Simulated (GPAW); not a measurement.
# Fe3Ge (Pm-3m) in GPAW: a series of runs, part 2 of 2

GPAW 26.7.0. The steps go on from the part before.

## Step 3: Band structure, PBEsol, collinear spin, ferromagnetic start, spin-orbit coupling

The input, run.py:

```python
import numpy as np
from ase import Atoms
from ase.dft.bandgap import bandgap
from ase.io import write
from ase.units import GPa
from gpaw import GPAW, PW, setup_paths
from gpaw.spinorbit import soc_eigenstates

setup_paths.insert(0, '.')

atoms = Atoms(['Ge', 'Fe', 'Fe', 'Fe'],
              cell=[[3.66050052, 0.0, 0.0],
                    [0.0, 3.66050052, 0.0],
                    [0.0, 0.0, 3.66050052]],
              scaled_positions=[[0.0, 0.0, 0.0],
                                [0.5, 0.0, 0.5],
                                [0.5, 0.5, 0.0],
                                [0.0, 0.5, 0.5]],
              pbc=True)
atoms.set_initial_magnetic_moments([0.0, 3.0, 3.0, 3.0])

calc = GPAW(mode=PW(600),
            xc='PBEsol',
            kpts={'size': (7, 7, 7), 'gamma': True},
            occupations={'name': 'fermi-dirac', 'width': 0.05},
            nbands=30,
            convergence={'density': 1e-05, 'energy': 1e-05},
            maxiter=150,
            txt='gpaw.txt')
atoms.calc = calc
energy = atoms.get_potential_energy()
forces = atoms.get_forces()
stress = atoms.get_stress()
calc.write('gs.gpw')
write('result.traj', atoms)
print(f'Energy: {energy:.6f} eV')
print('Forces (eV/A):')
print(forces.round(4))
print('Stress (GPa):', (stress / GPa).round(3))
print('Moments:', calc.get_magnetic_moments().round(3))
print('Fermi level:', round(calc.get_fermi_level(), 4), 'eV')
print(f'Gap: {bandgap(calc)[0]:.4f} eV, direct: {bandgap(calc, direct=True)[0]:.4f} eV')

path = atoms.cell.bandpath('GXMGRX,MR', npoints=60, eps=1e-4)
bs_calc = calc.fixed_density(kpts=path, symmetry='off', nbands=44,
                             convergence={'bands': 'CBM+6.0', 'eigenstates': 1e-6}, txt='bands.txt')
bs = bs_calc.band_structure()
bs.write('bs.json')
print(f'Gap on the path: {bandgap(bs_calc)[0]:.4f} eV')

soc = soc_eigenstates(bs_calc, theta=0, phi=0)
np.savetxt('soc_bands.dat', soc.eigenvalues(), fmt='%.4f')
mesh = soc_eigenstates('gs.gpw', theta=0, phi=0)
np.savetxt('soc_mesh.dat', mesh.eigenvalues(), fmt='%.4f')
print('Fermi level with spin-orbit coupling:', round(mesh.fermi_level, 4), 'eV')
```

Potentials or basis: PAW data sets generated in the run's folder for this functional, pw.

Started as:

```console
> gpaw-setup -f PBEsol Fe Ge
> OMP_NUM_THREADS=1 python run.py
```

gpaw.txt:

```text
__  _  _
 | _ |_)|_||  |
 |__||  | ||/\| - 26.7.0

Input parameters:
  mode=PW(ecut=600.0),
  convergence={'density': 1e-05, 'energy': 1e-05},
  kpts=MonkhorstPack(size=(7, 7, 7), gamma=True),
  maxiter=150,
  nbands=30,
  occupations=Occupations(name='fermi-dirac', width=0.05),
  xc=XC(name='PBEsol')

Diagonalizing LCAO Hamiltonian
Converting LCAO to pw mode
   .--------.
  /|        |
 * |        |
 |Fe        |
 | .-Fe-----.
 |/    Fe  /
 Ge-------*

Atoms  # Å, Bohr magnetons
|   | symbol |        x |        y |        z |    initial magnetic moments |
|---|--------|----------|----------|----------|-----------------------------|
| 0 |     Ge | 0.000000 | 0.000000 | 0.000000 | ( 0.0000,  0.0000,  0.0000) |
| 1 |     Fe | 1.830250 | 0.000000 | 1.830250 | ( 0.0000,  0.0000,  3.0000) |
| 2 |     Fe | 1.830250 | 1.830250 | 0.000000 | ( 0.0000,  0.0000,  3.0000) |
| 3 |     Fe | 0.000000 | 1.830250 | 1.830250 | ( 0.0000,  0.0000,  3.0000) |

Unit cell  # Å
| periodic |        x |        y |        z |  lengths |    angles |
|----------|----------|----------|----------|----------|-----------|
|      yes | 3.660501 | 0.000000 | 0.000000 | 3.660501 | 90.000000 |
|      yes | 0.000000 | 3.660501 | 0.000000 | 3.660501 | 90.000000 |
|      yes | 0.000000 | 0.000000 | 3.660501 | 3.660501 | 90.000000 |

Number of symmetries: 48
Symmetry operations  # r_c * U_cc + t_c -> r_c
|    | kind |            matrix            |
|----|------|------------------------------|
|  0 |  E   |  1, 0, 0,  0, 1, 0,  0, 0, 1 |
|  1 |  σ   |  1, 0, 0,  0, 1, 0,  0, 0,-1 |
|  2 |  σ   |  1, 0, 0,  0, 0, 1,  0, 1, 0 |
|  3 |  C4  |  1, 0, 0,  0, 0, 1,  0,-1, 0 |
|  4 |  C4  |  1, 0, 0,  0, 0,-1,  0, 1, 0 |
|  5 |  σ   |  1, 0, 0,  0, 0,-1,  0,-1, 0 |
|  6 |  σ   |  1, 0, 0,  0,-1, 0,  0, 0, 1 |
|  7 |  C2  |  1, 0, 0,  0,-1, 0,  0, 0,-1 |
|  8 |  σ   |  0, 1, 0,  1, 0, 0,  0, 0, 1 |
|  9 |  C2  |  0, 1, 0,  1, 0, 0,  0, 0,-1 |
| 10 |  C3  |  0, 1, 0,  0, 0, 1,  1, 0, 0 |
| 11 |  S6  |  0, 1, 0,  0, 0, 1, -1, 0, 0 |
| 12 |  S6  |  0, 1, 0,  0, 0,-1,  1, 0, 0 |
| 13 |  C3  |  0, 1, 0,  0, 0,-1, -1, 0, 0 |
| 14 |  C4  |  0, 1, 0, -1, 0, 0,  0, 0, 1 |
| 15 |  S4  |  0, 1, 0, -1, 0, 0,  0, 0,-1 |
| 16 |  C3  |  0, 0, 1,  1, 0, 0,  0, 1, 0 |
| 17 |  S6  |  0, 0, 1,  1, 0, 0,  0,-1, 0 |
| 18 |  σ   |  0, 0, 1,  0, 1, 0,  1, 0, 0 |
| 19 |  C4  |  0, 0, 1,  0, 1, 0, -1, 0, 0 |
| 20 |  C2  |  0, 0, 1,  0,-1, 0,  1, 0, 0 |
| 21 |  S4  |  0, 0, 1,  0,-1, 0, -1, 0, 0 |
| 22 |  S6  |  0, 0, 1, -1, 0, 0,  0, 1, 0 |
| 23 |  C3  |  0, 0, 1, -1, 0, 0,  0,-1, 0 |
| 24 |  S6  |  0, 0,-1,  1, 0, 0,  0, 1, 0 |
| 25 |  C3  |  0, 0,-1,  1, 0, 0,  0,-1, 0 |
| 26 |  C4  |  0, 0,-1,  0, 1, 0,  1, 0, 0 |
| 27 |  σ   |  0, 0,-1,  0, 1, 0, -1, 0, 0 |
| 28 |  S4  |  0, 0,-1,  0,-1, 0,  1, 0, 0 |
| 29 |  C2  |  0, 0,-1,  0,-1, 0, -1, 0, 0 |
| 30 |  C3  |  0, 0,-1, -1, 0, 0,  0, 1, 0 |
| 31 |  S6  |  0, 0,-1, -1, 0, 0,  0,-1, 0 |
| 32 |  C4  |  0,-1, 0,  1, 0, 0,  0, 0, 1 |
| 33 |  S4  |  0,-1, 0,  1, 0, 0,  0, 0,-1 |
| 34 |  S6  |  0,-1, 0,  0, 0, 1,  1, 0, 0 |
| 35 |  C3  |  0,-1, 0,  0, 0, 1, -1, 0, 0 |
| 36 |  C3  |  0,-1, 0,  0, 0,-1,  1, 0, 0 |
| 37 |  S6  |  0,-1, 0,  0, 0,-1, -1, 0, 0 |
| 38 |  σ   |  0,-1, 0, -1, 0, 0,  0, 0, 1 |
| 39 |  C2  |  0,-1, 0, -1, 0, 0,  0, 0,-1 |
| 40 |  σ   | -1, 0, 0,  0, 1, 0,  0, 0, 1 |
| 41 |  C2  | -1, 0, 0,  0, 1, 0,  0, 0,-1 |
| 42 |  C2  | -1, 0, 0,  0, 0, 1,  0, 1, 0 |
| 43 |  S4  | -1, 0, 0,  0, 0, 1,  0,-1, 0 |
| 44 |  S4  | -1, 0, 0,  0, 0,-1,  0, 1, 0 |
| 45 |  C2  | -1, 0, 0,  0, 0,-1,  0,-1, 0 |
| 46 |  C2  | -1, 0, 0,  0,-1, 0,  0, 0, 1 |
| 47 |  i   | -1, 0, 0,  0,-1, 0,  0, 0,-1 |

BZ-sampling:
  Number of BZ points: 343
  Number of IBZ points: 20

  Monkhorst-Pack size: [7, 7, 7]
  Monkhorst-Pack shift: [0, 0, 0]

K-points  # in reciprocal-cell coordinates
|     |                                coordinates |     weight |
|-----|--------------------------------------------|------------|
|   0 | (  0.00000000,   0.00000000,   0.00000000) | 0.00291545 |
|   1 | (  0.14285714,   0.00000000,   0.00000000) | 0.01749271 |
|   2 | (  0.14285714,   0.14285714,   0.00000000) | 0.03498542 |
|   3 | (  0.14285714,   0.14285714,   0.14285714) | 0.02332362 |
|   4 | (  0.28571429,   0.00000000,   0.00000000) | 0.01749271 |
|   5 | (  0.28571429,   0.14285714,   0.00000000) | 0.06997085 |
|   6 | (  0.28571429,   0.14285714,   0.14285714) | 0.06997085 |
|   7 | (  0.28571429,   0.28571429,   0.00000000) | 0.03498542 |
|   8 | (  0.28571429,   0.28571429,   0.14285714) | 0.06997085 |
|   9 | (  0.28571429,   0.28571429,   0.28571429) | 0.02332362 |
| ... |                                            |            |
|  19 | (  0.42857143,   0.42857143,   0.42857143) | 0.02332362 |

Plane wave coefficients: 1659
Cutoff: 600.0 eV

Spin-components: 2 (collinear spins)
Bands:           30
Projectors:      23
Spin-degeneracy: 1
Datatype:        complex128

Parallelization:
  kpt:    1
  domain: 1
  band:   1

Density:
  Valence electrons: 28.0
  Components: 2
  Grid points: [21 21 21]
  Charge: 0.0  # |e|

Potential:
  Grid points: [21 21 21]

species:
  Ge:
    name:    Germanium
    Z:       32.0
    valence: 4
    core:    28
    charge:  0.0  # [|e|]
    compensation charges:
      type: gauss
      rc: 0.32  # [Å]
      lmax: 2
    cutoffs:
      filter: 1.77  # [Å]
      core: 3.42  # [Å]
    projectors
    | kind |    occ | energy [eV] | rcut [Å] |
    |------|--------|-------------|----------|
    |   4s |  2.000 |     -11.738 |    1.005 |
    |   4p |  2.000 |      -3.898 |    1.005 |
    |    s |        |      15.473 |    1.005 |
    |    p |        |      23.314 |    1.005 |
    |    d |        |       0.000 |    1.005 |

    Using partial waves for Ge as LCAO basis

  Fe:
    name:    Iron
    Z:       26.0
    valence: 8
    core:    18
    charge:  0.0  # [|e|]
    compensation charges:
      type: gauss
      rc: 0.33  # [Å]
      lmax: 2
    cutoffs:
      filter: 2.06  # [Å]
      core: 2.67  # [Å]
    projectors
    | kind |    occ | energy [eV] | rcut [Å] |
    |------|--------|-------------|----------|
    |   4s |  2.000 |      -5.310 |    1.164 |
    |   4p |  0.000 |      -1.300 |    1.058 |
    |   3d |  6.000 |      -7.529 |    1.058 |
    |    s |        |      21.902 |    1.164 |
    |    p |        |      25.911 |    1.058 |
    |    d |        |      19.682 |    1.058 |

    Using partial waves for Fe as LCAO basis

Reference energy: -160817.208739  # eV

eigensolver:
  PPCG
  Converge bands: occupied
  niter=2

density mixing:
  MSR1-Mixer
  Pratt-step length: 0.05
  Maximum mixing coefficient: 0.75
  Old densities: 10
  SVD Regularization: 0.005
  Good broyden scale: 1.0
  Trust region scale: 1.0
  Backstep threshold: 4.0
  History deletion threshold: 6.0
  Fourier metric: weight=20.0, sigma=0.015

occupation numbers:
  Fermi-Dirac:
    width: 0.0500  # eV

poisson solver:
  ecut: 4800.0  # eV

xc functional:
  name: PBEsol with 2 nearest neighbor stencil

convergence criteria:
- Maximum integral of absolute [dens]ity change: 1e-05 electrons / valence electron
- Maximum [total energy] change in last 3 cyles: 1e-05 eV / valence electron
- Maximum integral of absolute [eigenst]ate change: 4e-08 eV^2 / valence electron
maximum number of iterations: 150

SCF iterations
|iter     | |      energy | eigst |  dens |  magmom |
|---------|-|-------------|-------|-------|---------|
|iter:   1| |  -34.180589 | +0.44 |       |  +9.0160|
|iter:   2| |  -34.183968 | -1.56 | -0.94 |  +8.9196|
|iter:   3| |  -34.453494 | -1.73 | -0.97 |  +7.7250|
|iter:   4| |  -34.389316 | -2.29 | -1.19 |  +7.3153|
|iter:   5| |  -34.417576 | -3.51 | -1.61 |  +6.9480|
|iter:   6| |  -34.431210 | -3.46 | -1.81 |  +6.4118|
|iter:   7| |  -34.433434 | -4.15 | -2.08 |  +6.4007|
|iter:   8| |  -34.433628 | -4.97 | -2.65 |  +6.3950|
|iter:   9| |  -34.433632c| -6.44 | -3.34 |  +6.4025|
|iter:  10| |  -34.433630c| -7.05 | -3.82 |  +6.4045|
|iter:  11| |  -34.433628c| -7.88c| -4.74 |  +6.4049|
|iter:  12| |  -34.433628c| -8.60c| -5.34c|  +6.4048|

Converged in 12 steps
Energy contributions relative to reference atoms: (reference = -160817.208739)

Energy contributions:
  Kinetic:          32.692022
  Coulomb:         -26.435283
  Zero:              0.156024
  External:          0.000000
  Xc:              -40.832560
  Entropy:          -0.027660
  Spinorbit:         0.000000
  ----------------------------
  Free energy:     -34.447458
  Extrapolated:    -34.433628

dipole moment: (-20.849748, -20.849748, -20.849748)  # |e|*Ang

Total magnetic moment: (0.000000, 0.000000, 6.404812)

Local magnetic moments
|        x |        y |         z |
|----------|----------|-----------|
| 0.000000 | 0.000000 | -0.078299 |  # Ge   0
| 0.000000 | 0.000000 |  2.159602 |  # Fe   1
| 0.000000 | 0.000000 |  2.159602 |  # Fe   2
| 0.000000 | 0.000000 |  2.159602 |  # Fe   3

Fermi level: 10.635
Eigenvalues  # (at kpt = [0.000, 0.000, 0.000])
| band index |      eig [eV] | occ [0-1] |      eig [eV] | occ [0-1] |
|------------|---------------|-----------|---------------|-----------|
|          0 |        -1.605 |     1.000 |        -1.551 |     1.000 |
|        ... |               |           |               |           |
|          7 |         8.494 |     1.000 |         9.401 |     1.000 |
|          8 |         8.494 |     1.000 |         9.401 |     1.000 |
|          9 |         8.494 |     1.000 |         9.401 |     1.000 |
|         10 |         9.227 |     1.000 |        10.802 |     0.034 |
|         11 |         9.227 |     1.000 |        10.802 |     0.034 |
|         12 |         9.355 |     1.000 |        10.802 |     0.034 |
|         13 |         9.355 |     1.000 |        11.922 |     0.000 |
|         14 |         9.355 |     1.000 |        11.922 |     0.000 |
|         15 |         9.941 |     1.000 |        12.083 |     0.000 |
|         16 |        10.301 |     0.999 |        12.371 |     0.000 |
|         17 |        10.301 |     0.999 |        12.371 |     0.000 |
|         18 |        10.301 |     0.999 |        12.371 |     0.000 |
|         19 |        13.589 |     0.000 |        14.716 |     0.000 |
|         20 |        17.158 |     0.000 |        18.278 |     0.000 |
|         21 |        17.158 |     0.000 |        18.278 |     0.000 |
|        ... |               |           |               |           |
|         29 |        25.441 |     0.000 |        26.030 |     0.000 |

No gap
No difference between direct/indirect transitions

Forces  # eV/Ang
|        x |        y |        z |
|----------|----------|----------|
|  0.00000 |  0.00000 |  0.00000 |  # Ge   0
| -0.00000 |  0.00000 |  0.00000 |  # Fe   1
| -0.00000 | -0.00000 |  0.00000 |  # Fe   2
|  0.00000 | -0.00000 | -0.00000 |  # Fe   3

Stress tensor  # eV/Ang^3
|        x |        y |        z |
|----------|----------|----------|
| 0.061815 | 0.000000 | 0.000000 |
| 0.000000 | 0.061815 | 0.000000 |
| 0.000000 | 0.000000 | 0.061815 |

# Writing to gs.gpw (mode='')
```

Run time: 2.8 min. Hardware: 1 thread of Arm Neoverse V1, shared host; peak memory 0.46 GiB.

What came out:

| Property | Result |
| --- | --- |
| Free energy | -34.4475 eV |
| Pressure | -9.9 GPa |
| Band gap along the path | none (metal or under the smearing width) |
| Net moment | 6.40 μB per cell |
| Site moments | Ge -0.08; Fe +2.16 μB |

Levels at the corners of the path, in eV from the Fermi level:
```csv
point,band 26,band 27,band 28,band 29,band 30,band 31
Γ,-0.69,-0.35,-0.33,-0.32,0.15,0.17
X,-0.65,-0.35,-0.33,0.16,0.16,0.34
M,-0.93,-0.88,-0.10,0.15,0.18,0.18
Γ,-0.69,-0.35,-0.33,-0.32,0.15,0.17
R,-0.77,-0.61,-0.60,-0.58,-0.55,-0.12
X,-0.65,-0.35,-0.33,0.16,0.16,0.34
M,-0.93,-0.88,-0.10,0.15,0.18,0.18
R,-0.77,-0.61,-0.60,-0.58,-0.55,-0.12
```

Caveat: spin-orbit coupling was added after a scalar SCF, so levels and gaps hold it while energy, forces, pressure and moments don't; this program's spin-orbit splittings come out too wide for heavy elements.
